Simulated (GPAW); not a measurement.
Here is a GPAW 26.7.0 calculation.

The input run.py:

```python
from ase import Atoms
from ase.filters import FrechetCellFilter
from ase.io import write
from ase.optimize import BFGS
from ase.units import GPa
from gpaw import GPAW, PW, setup_paths

setup_paths.insert(0, '.')

atoms = Atoms(['Al'],
              cell=[[0.0, 2.024805, 2.024805],
                    [2.024805, 0.0, 2.024805],
                    [2.024805, 2.024805, 0.0]],
              scaled_positions=[[0.0, 0.0, 0.0]],
              pbc=True)

calc = GPAW(mode=PW(600),
            xc='PBEsol',
            kpts={'size': (11, 11, 11), 'gamma': True},
            occupations={'name': 'fermi-dirac', 'width': 0.05},
            nbands=7,
            convergence={'density': 1e-05, 'forces': 0.0001},
            maxiter=150,
            txt='gpaw.txt')
atoms.calc = calc
opt = BFGS(FrechetCellFilter(atoms, scalar_pressure=2 * GPa), trajectory='relax.traj', logfile='-')
done = opt.run(fmax=0.02, steps=60)
calc.write('gs.gpw')
write('result.traj', atoms)
print('Converged:', done)
print('Cell:', atoms.cell.cellpar().round(4))
print('Volume:', round(atoms.get_volume(), 4))
print(atoms.get_scaled_positions().round(5))
```

Potentials or basis: PAW data sets generated in the run's folder for this functional, pw.

Command:

```sh
$ gpaw-setup -f PBEsol Al
$ OMP_NUM_THREADS=1 python run.py
```

Estimate the relaxed cell.

a = 2.819 Å, b = 2.819 Å, c = 2.819 Å, α = 60.00°, β = 60.00°, γ = 60.00°.

Predict the relaxed volume.

15.85 Å³/atom.

Estimate the band gap on the k mesh.

none (metal or under the smearing width).

Final structure:
```
Al
1.0
     0.00000    1.99360    1.99360
     1.99360    0.00000    1.99360
     1.99360    1.99360    0.00000
Al
1
Direct
  0.00000 0.00000 0.00000
```

Caveat: the real-space grid changes only in steps as the cell moves.

Timing: a run of the PBEsol cell relaxation behind this took 19 s of wall time on one thread of Intel Xeon Platinum 8375C (Ice Lake). The host was shared with other jobs, which can slow a run.
